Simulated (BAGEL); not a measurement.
# C2H4O2 (acetic acid): a chain of runs

Wanted: a single-point energy (HF/def2-SV(P)), then the energy (NEVPT2(2,2)/def2-SV(P)), then the energy (CASPT2(2,2)/def2-SV(P)) of C2H4O2 (acetic acid). 

Program for the calculation: BAGEL 1.2.2.

1 further run of the same task is left out (set aside as unsound or not needed).

**Experimental background.**

Acetic acid, CH₃COOH: gas-phase and matrix-isolation measurements

Gas-phase ¹H NMR gives both a property of the single molecule and the energetics of its pairing. In the monomer the OH proton resonates 3.76 ppm from the CH₃ protons, a difference obtained by extrapolating vapour data at 423 K to zero pressure [1]. A global fit to shifts measured between 25 and 100 °C gives, per mole of cyclic dimer formed, an enthalpy of −15.4 ± 0.5 kcal/mol and an entropy of −36.6 ± 1.5 cal/(mol K) at 1 atm; the fit is worse at lower temperature [1].

Earlier infrared, vapour-density and thermal-conductivity work, quoted in the same paper, puts the dimerisation enthalpy at about −15 kcal/mol [1], in agreement with the NMR result.

Infrared spectroscopy of acetic acid in solid xenon at 10 K shows a narrow band at 3535 cm⁻¹, assigned to the O–H stretch of isolated molecules, with DFT simulations aiding the band identification [2]. Anharmonicity places this fundamental below the harmonic frequency by roughly 200 cm⁻¹.

The vacuum-ultraviolet absorption spectrum of the gas has a band maximum near 148.5 nm, a value quoted from earlier work [2]. This is not an adiabatic excitation energy.

Gas-phase ion energetics, also quoted from earlier work, give a first ionisation energy of 10.62 ± 0.02 eV and a proton affinity of 783 ± 1 kJ/mol, the latter for protonation at the carbonyl oxygen [3].

Sources

[1] "Dimerization of Acetic Acid in the Gas Phase—NMR Experiments and Quantum-Chemical Calculations" (2020, doi:10.3390/molecules25092150)
[2] "UV-photoprocessing of acetic acid (CH3COOH)-bearing interstellar ice analogs" (2023, arXiv:2312.01845)
[3] "Proton affinities and ion enthalpies" (2017, doi:10.1177/1469066717728451)

The runs below aren't set against these values.

**1. The molecule**

C2H4O2: 8 atoms, total charge 0, spin state singlet. As SMILES, `CC(=O)O`. One bond was lengthened or shortened from a relaxed shape.

Bond lengths: C1–C2 1.720 Å, C2–O3 1.200 Å, C2–O4 1.346 Å, C1–H5 1.092 Å, C1–H6 1.092 Å, C1–H7 1.087 Å, O4–H8 0.968 Å. Angles: C1–C2–O3 126.0°, C1–C2–O4 111.6°, O3–C2–O4 122.4°, C2–C1–H5 109.8°, C2–C1–H6 109.8°, C2–C1–H7 109.6°, C2–O4–H8 106.4°, H5–C1–H6 107.3°, H5–C1–H7 110.2°, H6–C1–H7 110.2°.

**2. The energy at HF/def2-SV(P) (density fitting with svp-jkfit) (run 1)**

File job.json:

```json
{ "bagel" : [

{
  "title" : "molecule",
  "basis" : "def2-sv_p_.json",
  "df_basis" : "svp-jkfit",
  "angstrom" : true,
  "geometry" : [
    { "atom" : "C", "xyz" : [   -0.060548,    1.140768,   -0.300478 ] },
    { "atom" : "C", "xyz" : [    0.292500,   -0.474400,    0.172400 ] },
    { "atom" : "O", "xyz" : [    1.373300,   -0.900900,    0.472400 ] },
    { "atom" : "O", "xyz" : [   -0.812400,   -1.243900,    0.171800 ] },
    { "atom" : "H", "xyz" : [   -0.499448,    1.145168,   -1.299978 ] },
    { "atom" : "H", "xyz" : [   -0.797848,    1.571668,    0.379422 ] },
    { "atom" : "H", "xyz" : [    0.850952,    1.732068,   -0.288678 ] },
    { "atom" : "H", "xyz" : [   -0.530700,   -2.127900,    0.446200 ] }
  ]
},
{ "title" : "hf" },
{ "title" : "print", "file" : "orbitals.molden", "orbitals" : true }

]}
```

The basis set def2-SV(P) is read from a file made from the Basis Set Exchange's data (not shown).

Started as:

```sh
$ BAGEL_NUM_THREADS=1 BAGEL job.json > job.out
```

The program printed:

```text
* using 1 threads per process

  ===============================================================
  ===============================================================

  *** Geometry ***

  { "atom" : "C", "xyz" : [     -0.114419,      2.155739,     -0.567821 ] },
  { "atom" : "C", "xyz" : [      0.552745,     -0.896486,      0.325789 ] },
  { "atom" : "O", "xyz" : [      2.595161,     -1.702454,      0.892707 ] },
  { "atom" : "O", "xyz" : [     -1.535214,     -2.350630,      0.324655 ] },
  { "atom" : "H", "xyz" : [     -0.943820,      2.164054,     -2.456602 ] },
  { "atom" : "H", "xyz" : [     -1.507714,      2.970022,      0.717004 ] },
  { "atom" : "H", "xyz" : [      1.608066,      3.273134,     -0.545522 ] },
  { "atom" : "H", "xyz" : [     -1.002878,     -4.021148,      0.843196 ] },

  Number of auxiliary basis functions:      376

  Since a DF basis is specified, we compute 2- and 3-index integrals:
    o Being stored without compression. Storage requirement is 0.012 GB

  Number of basis functions:       64
  Number of electrons      :       32

    * METHOD: MOLECULE                             0.11

  *** RHF ***

  === Nuclear Repulsion ===
   117.3274680197

      * DIIS with orbital gradients will be used.

  === RHF iteration (def2-sv_p_.json) ===
      0       -227.37246662          0.02510205           0.02
      1       -227.52085736          0.01683139           0.02
      2       -227.59606149          0.00230770           0.02
      3       -227.59815871          0.00113561           0.02
      4       -227.59866100          0.00026581           0.02
      5       -227.59871503          0.00014489           0.02
      6       -227.59873245          0.00006059           0.02
      7       -227.59873672          0.00001485           0.02
      8       -227.59873684          0.00000717           0.02
      9       -227.59873686          0.00000240           0.02
     10       -227.59873686          0.00000114           0.02
     11       -227.59873686          0.00000032           0.02
     12       -227.59873686          0.00000014           0.02
     13       -227.59873686          0.00000005           0.02
     14       -227.59873686          0.00000002           0.02
     15       -227.59873686          0.00000001           0.02
    * SCF iteration converged.

    * Permanent dipole moment:
           (    0.631166,    -0.222765,     0.168581) a.u.

    * METHOD: HF                                   0.41

    * METHOD: PRINT                                0.01

  ===============================================================
```

It took 0.74 s on 1 thread of Intel Xeon Platinum 8488C (Sapphire Rapids), shared host; peak memory 0.15 GiB.

**3. A single-point energy at NEVPT2(2,2)/def2-SV(P) (density fitting with svp-jkfit) (run 2)**

File input.json:

```json
{ "bagel" : [

{
  "title" : "molecule",
  "basis" : "def2-sv_p_.json",
  "df_basis" : "svp-jkfit",
  "angstrom" : true,
  "geometry" : [
    { "atom" : "C", "xyz" : [   -0.060548,    1.140768,   -0.300478 ] },
    { "atom" : "C", "xyz" : [    0.292500,   -0.474400,    0.172400 ] },
    { "atom" : "O", "xyz" : [    1.373300,   -0.900900,    0.472400 ] },
    { "atom" : "O", "xyz" : [   -0.812400,   -1.243900,    0.171800 ] },
    { "atom" : "H", "xyz" : [   -0.499448,    1.145168,   -1.299978 ] },
    { "atom" : "H", "xyz" : [   -0.797848,    1.571668,    0.379422 ] },
    { "atom" : "H", "xyz" : [    0.850952,    1.732068,   -0.288678 ] },
    { "atom" : "H", "xyz" : [   -0.530700,   -2.127900,    0.446200 ] }
  ]
},
{ "title" : "hf" },
{
  "title" : "nevpt2",
  "nstate" : 1,
  "nact" : 2,
  "nclosed" : 15,
  "nspin" : 0,
  "active" : [7, 22],
  "maxiter" : 200,
  "natocc" : true,
  "ncore" : 4
},
{ "title" : "print", "file" : "orbitals.molden", "orbitals" : true }

]}
```

The basis set def2-SV(P) is read from a file made from the Basis Set Exchange's data (not shown).

Started as:

```sh
$ BAGEL_NUM_THREADS=1 BAGEL input.json > input.out
```

The program printed:

```text
* using 1 threads per process

  ===============================================================
  ===============================================================

  *** Geometry ***

  { "atom" : "C", "xyz" : [     -0.114419,      2.155739,     -0.567821 ] },
  { "atom" : "C", "xyz" : [      0.552745,     -0.896486,      0.325789 ] },
  { "atom" : "O", "xyz" : [      2.595161,     -1.702454,      0.892707 ] },
[... 4 lines of this table left out ...]
  { "atom" : "H", "xyz" : [     -1.002878,     -4.021148,      0.843196 ] },

  Number of auxiliary basis functions:      376

  Since a DF basis is specified, we compute 2- and 3-index integrals:
    o Being stored without compression. Storage requirement is 0.012 GB

  Number of basis functions:       64
  Number of electrons      :       32

    * METHOD: MOLECULE                             0.11

  *** RHF ***

  === Nuclear Repulsion ===
   117.3274680197

      * DIIS with orbital gradients will be used.

  === RHF iteration (def2-sv_p_.json) ===
      0       -227.37246662          0.02510205           0.02
      1       -227.52085736          0.01683139           0.02
      2       -227.59606149          0.00230770           0.02
[... 12 lines of this table left out ...]
     15       -227.59873686          0.00000001           0.02
    * SCF iteration converged.

    * Permanent dipole moment:
           (    0.631166,    -0.222765,     0.168581) a.u.

    * METHOD: HF                                   0.42

    * freezing 4 orbitals
  ---------------------------
      CASSCF calculation
  ---------------------------

    ==== Active orbitals : =====
         Orbital 7
         Orbital 22
    ============================

    * nstate   :      1
    * nclosed  :     15
    * nact     :      2
    * nvirt    :     47
  === CASSCF iteration (def2-sv_p_.json) ===

    * Using the second-order algorithm

      0  0      -227.59935639     1.01e-04      0.01

      1  0      -227.60045227     2.54e-04      0.11
[... 17 lines of this table left out ...]
     10  0      -227.61982933     3.23e-09      0.09

    * Second-order optimization converged. *

     guess   0:   closed 1.                   open ..

  === FCI iteration ===

      0  0      -227.59838426     8.61e-02      0.00
      1  0      -227.61982132     1.31e-03      0.00
      2  0 *    -227.61982933     2.17e-16      0.00

     * ci vector, state   0, <S^2> = 0.0000
       2.     0.9923368099
       .2    -0.1235623554

  === DF-NEVPT2 calculation ===

    * 3-index integral transformation done
    * assembly done

      NEVPT2 correlation energy:   -0.5887800558      0.08

          (+0)     -0.5029539947
          (+0)'    -0.0252473044
          (+1)     -0.0140602878
          (+1)'    -0.0000000000
          (+2)     -0.0004397440
          (-1)     -0.0398456384
          (-1)'     0.0000000000
          (-2)     -0.0062330865

      NEVPT2 total energy:       -228.2086093810

    * METHOD: NEVPT2                               1.33

    * METHOD: PRINT                                0.01

  ===============================================================
```

It took 2.1 s on 1 thread of Intel Xeon Platinum 8488C (Sapphire Rapids), shared host; peak memory 0.15 GiB.

**4. A single-point energy at CASPT2(2,2)/def2-SV(P) (density fitting with svp-jkfit) (run 3)**

File caspt2.json:

```json
{ "bagel": [

{
  "title": "molecule",
  "basis": "def2-sv_p_.json",
  "df_basis": "svp-jkfit",
  "angstrom": true,
  "geometry": [
    { "atom": "C", "xyz": [   -0.060548,    1.140768,   -0.300478 ] },
    { "atom": "C", "xyz": [    0.292500,   -0.474400,    0.172400 ] },
    { "atom": "O", "xyz": [    1.373300,   -0.900900,    0.472400 ] },
    { "atom": "O", "xyz": [   -0.812400,   -1.243900,    0.171800 ] },
    { "atom": "H", "xyz": [   -0.499448,    1.145168,   -1.299978 ] },
    { "atom": "H", "xyz": [   -0.797848,    1.571668,    0.379422 ] },
    { "atom": "H", "xyz": [    0.850952,    1.732068,   -0.288678 ] },
    { "atom": "H", "xyz": [   -0.530700,   -2.127900,    0.446200 ] }
  ]
},
{
  "title": "hf"
},
{
  "title": "casscf",
  "nstate": 1,
  "nact": 2,
  "nclosed": 15,
  "active": [7, 22],
  "maxiter": 200,
  "natocc": true
},
{
  "title": "print",
  "file": "orbitals.molden",
  "orbitals": true
},
{
  "title": "smith",
  "method": "caspt2",
  "ms": true,
  "xms": true,
  "sssr": true,
  "shift": 0.2,
  "shift_imag": true,
  "ncore": 4
}

]}
```

The basis set def2-SV(P) is read from a file made from the Basis Set Exchange's data (not shown).

Started as:

```sh
$ BAGEL_NUM_THREADS=1 BAGEL caspt2.json > caspt2.out
```

The program printed:

```text
* using 1 threads per process

  ===============================================================
  ===============================================================

  *** Geometry ***

  { "atom" : "C", "xyz" : [     -0.114419,      2.155739,     -0.567821 ] },
  { "atom" : "C", "xyz" : [      0.552745,     -0.896486,      0.325789 ] },
  { "atom" : "O", "xyz" : [      2.595161,     -1.702454,      0.892707 ] },
[... 4 lines of this table left out ...]
  { "atom" : "H", "xyz" : [     -1.002878,     -4.021148,      0.843196 ] },

  Number of auxiliary basis functions:      376

  Since a DF basis is specified, we compute 2- and 3-index integrals:
    o Being stored without compression. Storage requirement is 0.012 GB

  Number of basis functions:       64
  Number of electrons      :       32

    * METHOD: MOLECULE                             0.11

  *** RHF ***

  === Nuclear Repulsion ===
   117.3274680197

      * DIIS with orbital gradients will be used.

[... 6 lines left out ...]
    * SCF iteration converged.
[... 1 line left out ...]
    * Permanent dipole moment:
[... 27 lines left out ...]
    * Second-order optimization converged. *
[... 9 lines left out ...]
     * ci vector, state   0, <S^2> = 0.0000
[... 16 lines left out ...]
    * Zeroth order energy : state  0       -1.1838585483
[... 3 lines left out ...]
      -------------------------------------------  CASPT2 iteration  ---------------------------------------------------
       #      aibj      arbs      arbi      airj      risj      airs      arst      rist         Etot      error   time
      ------------------------------------------------------------------------------------------------------------------

       0  -0.50309  -0.00743  -0.04117  -0.01515  -0.00064  -0.02209  -0.00000   0.00000   -0.5895744  0.0021849   0.05
       1  -0.50343  -0.00752  -0.04140  -0.01542  -0.00068  -0.02258  -0.00000  -0.00000   -0.5910245  0.0003329   0.05
       2  -0.50345  -0.00752  -0.04139  -0.01543  -0.00068  -0.02259  -0.00000  -0.00000   -0.5910678  0.0000619   0.05
       3  -0.50345  -0.00752  -0.04140  -0.01543  -0.00068  -0.02259  -0.00000  -0.00000   -0.5910689  0.0000125   0.05
       4  -0.50345  -0.00752  -0.04140  -0.01543  -0.00068  -0.02259  -0.00000  -0.00000   -0.5910689  0.0000028   0.05
       5  -0.50345  -0.00752  -0.04140  -0.01543  -0.00068  -0.02259   0.00000   0.00000   -0.5910690  0.0000005   0.05

      ------------------------------------------------------------------------------------------------------------------

    * CASPT2 energy : state  0     -228.2132699711
        w/o shift correction       -228.2108982756
        reference weight              0.8526050963

    * METHOD: SMITH                                0.42

  ===============================================================
```

It took 2.4 s on 1 thread of Intel Xeon Platinum 8488C (Sapphire Rapids), shared host; peak memory 0.15 GiB.

**5. What came out**

| quantity | value |
| --- | --- |
| run 1, HF/def2-SV(P): total energy | -227.59874 Eh |
| run 1, HF/def2-SV(P): dipole moment | 1.75 D |
| run 1, HF/def2-SV(P): HOMO energy | -12.12 eV |
| run 1, HF/def2-SV(P): LUMO energy | 4.67 eV |
| run 1, HF/def2-SV(P): HOMO–LUMO gap | 16.78 eV |
| run 2, NEVPT2(2,2)/def2-SV(P): total energy | -228.20861 Eh |
| run 3, CASPT2(2,2)/def2-SV(P): total energy | -228.21327 Eh |
